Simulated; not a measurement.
## Sensitivity of the gradients in ZrO₂ to the input

This input was run with an electronic-structure code:

```yaml
crystal:
  lattice:
    - [5.09812992, 0.0, 0.0]
    - [0.0, 10.09309041, 0.0]
    - [0.0, 0.0, 5.2714405]
  atoms:
    - { symbol: Zr, position: [0.75305001, 0.38445084, 0.96589942] }
    - { symbol: Zr, position: [0.24694999, 0.88445084, 0.53410058] }
    - { symbol: Zr, position: [0.74694999, 0.61554916, 0.46589942] }
    - { symbol: Zr, position: [0.25305001, 0.11554916, 0.03410058] }
    - { symbol: Zr, position: [0.24694999, 0.61554916, 0.03410058] }
    - { symbol: Zr, position: [0.75305001, 0.11554916, 0.46589942] }
    - { symbol: Zr, position: [0.25305001, 0.38445084, 0.53410058] }
    - { symbol: Zr, position: [0.74694999, 0.88445084, 0.96589942] }
    - { symbol: O, position: [0.62780946, 0.28992049, 0.62528853] }
    - { symbol: O, position: [0.37219054, 0.78992049, 0.87471147] }
    - { symbol: O, position: [0.87219054, 0.71007951, 0.12528853] }
    - { symbol: O, position: [0.12780946, 0.21007951, 0.37471147] }
    - { symbol: O, position: [0.37219054, 0.71007951, 0.37471147] }
    - { symbol: O, position: [0.62780946, 0.21007951, 0.12528853] }
    - { symbol: O, position: [0.12780946, 0.28992049, 0.87471147] }
    - { symbol: O, position: [0.87219054, 0.78992049, 0.62528853] }
    - { symbol: O, position: [0.99745835, 0.47759205, 0.26122845] }
    - { symbol: O, position: [0.00254165, 0.97759205, 0.23877155] }
    - { symbol: O, position: [0.50254165, 0.52240795, 0.76122845] }
    - { symbol: O, position: [0.49745835, 0.02240795, 0.73877155] }
    - { symbol: O, position: [0.00254165, 0.52240795, 0.73877155] }
    - { symbol: O, position: [0.99745835, 0.02240795, 0.76122845] }
    - { symbol: O, position: [0.49745835, 0.47759205, 0.23877155] }
    - { symbol: O, position: [0.50254165, 0.97759205, 0.26122845] }
kpoints:
  mp_grid: { grid: [5, 3, 4] }
scf:
  occupations: { method: fermi_dirac, width: 0.02 }
  max_iter: 80
hamiltonian:
  xc: pbe
  pseudopotentials: { kind: paw }
  hubbard: { sites: [{ species: Zr, l: d, u_eff: -5.0 }] }
output:
  forces: true
  stress: true
  populations: true
  efg:
    quadrupole_moments_barn: { Zr: -0.176, O: -0.02558 }
    contact_densities: true
```

```sh
dft run input.yaml --threads 1 --pin off --max-ram 2560MiB --backend cpu --events-out ev --progress --plain --runs-dir out
```

It converged. Of its output the block on the nuclei alone is shown, without the SCF iterations, energies, forces and stress (one atom of each set):

```
--- PAW observables at the nuclei: V_zz in 10²¹ V/m², potentials from the cell's mean, atoms counted from 1 ---
  atom   1  Zr V_zz =    +4.956356   η = 0.1868   by run symmetry: allowed   C_q = -21.0926 MHz
            electrostatic potential = -5926.656197 V   contact ρ = 490521.412675 e/Å³
  atom   9  O  V_zz =    -2.102589   η = 0.9809   by run symmetry: allowed   C_q = +1.3005 MHz
            electrostatic potential = -627.761006 V   contact ρ = 2157.269578 e/Å³
  atom  17  O  V_zz =    +1.306662   η = 0.9928   by run symmetry: allowed   C_q = -0.8082 MHz
            electrostatic potential = -627.390151 V   contact ρ = 2156.782070 e/Å³
```

(1) Can these gradients be trusted, and how do they compare with a run on standard settings?

Answers

(1) No. Against the standard input the change is `hamiltonian.hubbard`: not typed → {sites: [{species: Zr, l: d, u_eff: -5.0}]}; `scf.max_iter`: not typed → 80. A site carries the number of its first atom; V_zz in 10²¹ V/m².

```csv
site,V_zz standard,η standard,V_zz here,η here
Zr,5.01,0.15,4.96,0.19
O9,-2.53,0.57,-2.10,0.98
O17,-1.30,0.88,1.31,0.99
```

The largest change of V_zz along a kept axis is on O9, from -2.53 to -2.10. In per cent, |V_zz| changes by -1 on Zr, -17 on O (all sites that start above 0.5, bar those whose gradient vanishes or changes sign or whose main axis turns by over 40°). Where |V_zz| stays above 0.1 and the axes keep their order, η moves most on O9, from 0.57 to 0.98. On O17 the largest principal value lies along another axis in the second run, so the two V_zz can't be compared directly. At these positions the changed run has forces up to 0.3 eV/Å, so its atoms aren't at their own equilibrium. SCF iterations: 7 and 10. The changed input holds a negative U, so its numbers aren't properties of the crystal.

On the reference run: Without spin–orbit coupling (the program notes it for Zr) the gradients can shift by some per cent, and by up to a factor of two, as the program warns.

Cost: of two timed runs behind this (inputs of 24 atoms), the shorter needed 74 s of wall time and the longer 1.7 min, on one thread of Arm Neoverse V1. The hosts were shared, so the times are rough. The program was a development build.
